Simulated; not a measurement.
## Does BaWO4 in I4_1/a form from BaO and WO3?

Plane-wave DFT with scalar-relativistic PAW potentials, cutoff 420 eV, Γ-centred meshes chosen by cell and gap, Gaussian smearing with energies taken to zero width. Every cell was relaxed (cell and atoms) in a run of its own, within the symmetry of its start. Functional: PBEsol.

The ternary relaxed to I4_1/a, 12 atoms in the computed cell, a = 5.606 Å, c = 12.554 Å; sites (symmetry × multiplicity) Ba -4.. × 4, W -4.. × 4, O 1 × 16.

Total energies hold large constants for each element; a whole number of eV per atom of each element is taken off below, which cancels in a balanced reaction.

```tsv
compound	lowest structure computed	structures tried	V (Å³/atom)	gap on mesh (eV)	E (eV per formula unit, common shift removed)
BaWO4	I4_1/a	1	16.44	4.70	-16.5014
BaO	Fm-3m	2	20.69	1.84	-5.0888
WO3	Cmcm	3	13.92	1.35	-9.2305
```

Question: Balance the reaction and work out its energy at 0 K.

Answer: The balance is BaO + WO3 → BaWO4. ΔE = -2.182 eV per formula unit, -364 meV/atom, and the volume changes by 1.6 %. The ternary lies below these binaries, so it can form from them; whether it is stable also hangs on other ternaries and on other oxidation states, which this balance leaves out. Against the elements it is bound by 2.70 eV/atom, 7 times the size of this reaction energy: most of the binding is already in the binaries, and stability is decided by the small rest. A lower form of a binary that wasn't tried would raise the value, and a lower form of the ternary would lower it. This functional puts WO3 lowest in Cmcm, which isn't its usual phase at room temperature.

Spin-orbit coupling is left out, which matters for the bands of heavy elements.

Run times: 6 timed runs behind this took 3.8 s to 1.7 min of wall time each (median 7.3 s), on 1 to 4 threads of various Arm Neoverse and Intel Xeon processors (where recorded). Launch command of the longest: `dft run input.yaml --threads 4 --pin off --max-ram 12288MiB --backend cpu --events-out ev --progress --plain --runs-dir out`. Some hosts were shared, and the program was a development build.
